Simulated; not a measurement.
Energy ranking of Ru structures

Computed with DFT PBE, scalar-relativistic, plane waves, PAW. Settings: cutoff 420 eV, Γ-centred meshes no coarser than 0.19 Å⁻¹ for metals and 0.3 Å⁻¹ for insulators (2π included), Gaussian smearing.

Temperature and zero-point effects are left out. Larger cells and other orderings weren't all tried, so the list isn't exhaustive. The k mesh leaves about 4 meV/atom of noise in metals. No run is spin-polarised.

| # | started from | space group | atoms | V (Å³/atom) | ΔE (meV/atom) | gap on mesh (eV) |
| --- | --- | --- | --- | --- | --- | --- |
| 1 | database cell | P6_3/mmc (No. 194) | 2 | 13.8 | 0 | 0.00 |
| 2 | samarium (9R) type | R-3m (No. 166) | 3 | 13.8 | 39 | 0.00 |
| 3 | sites of a reported F cell, changed | R-3m (No. 166) | 4 | 13.8 | 56 | 0.00 |
| 4 | dhcp type | P6_3/mmc (No. 194) | 4 | 13.8 | 80 | 0.00 |
| 5 | database cell | Fm-3m (No. 225) | 1 | 13.8 | 111 | 0.00 |
| 6 | omega type | P6/mmm (No. 191) | 3 | 14.1 | 257 | 0.00 |
| 7 | beta-tungsten (A15) type | Pm-3n (No. 223) | 8 | 14.2 | 394 | 0.00 |
| 8 | sites of a reported C cell, changed | I4/mmm (No. 139) | 2 | 15.4 | 417 | 0.00 |
| 9 | sites of a reported Hg cell, changed | Cmce (No. 64) | 6 | 14.5 | 437 | 0.00 |
| 10 | sites of a reported O cell, changed | R-3m (No. 166) | 2 | 14.6 | 455 | 0.00 |
| 11 | sites of a reported O cell, changed | P6_3/mmc (No. 194) | 4 | 14.6 | 459 | 0.00 |
| 12 | sites of a reported Bi cell, changed | Cmcm (No. 63) | 2 | 15.0 | 512 | 0.00 |
| 13 | a random cell | I4/mmm (No. 139) | 1 | 14.3 | 552 | 0.00 |
| 14 | black phosphorus type, changed | Cmce (No. 64) | 4 | 14.8 | 592 | 0.00 |
| 15 | bcc type | Im-3m (No. 229) | 1 | 14.2 | 628 | 0.00 |
| 16 | simple hexagonal type | P6/mmm (No. 191) | 1 | 15.0 | 848 | 0.00 |
| 17 | beta-tin type | I4_1/amd (No. 141) | 2 | 15.5 | 912 | 0.00 |
| 18 | sites of a reported C cell, changed | P6_3/mmc (No. 194) | 4 | 16.2 | 954 | 0.00 |
| 19 | alpha-boron type | R-3m (No. 166) | 12 | 18.9 | 954 | 0.00 |
| 20 | sites of a reported Si cell | Ia-3 (No. 206) | 8 | 17.5 | 1100 | 0.00 |
| 21 | simple cubic type | Pm-3m (No. 221) | 1 | 15.8 | 1132 | 0.00 |
| 22 | lonsdaleite type | P6_3/mmc (No. 194) | 4 | 19.7 | 1166 | 0.00 |
| 23 | diamond type | Fd-3m (No. 227) | 2 | 20.3 | 1183 | 0.00 |
| 24 | graphite type, changed | P6_3/mmc (No. 194) | 4 | 17.7 | 1342 | 0.00 |

The lowest structure: Space group P6_3/mmc (No. 194), hexagonal, a = 2.720 Å, c = 4.297 Å. Ru has 12 Ru at 2.66–2.72 Å.

```
Ru
1.0
     2.71997    0.00000    0.00000
    -1.35999    2.35557    0.00000
     0.00000    0.00000    4.29676
Ru
2
Cartesian
  0.0000 1.5704 1.0742
  1.3600 0.7852 3.2226
```

The second: Space group R-3m (No. 166), trigonal, a = 2.716 Å, c = 19.440 Å. Ru on Wyckoff site a (1 atom of the primitive cell) is coordinated by 12 Ru at 2.69–2.72 Å; around Ru on Wyckoff site c (2 atoms of the primitive cell) lie 12 Ru at 2.62–2.72 Å.

Cost: 43 of the runs behind this (PBE cell relaxation) needed 2.7 s to 7.3 min of wall time each (median 29 s), on 1 to 4 threads of Arm Neoverse V1 or Intel Xeon Platinum 8488C (Sapphire Rapids), where recorded. Some hosts were shared, and the program was a development build.
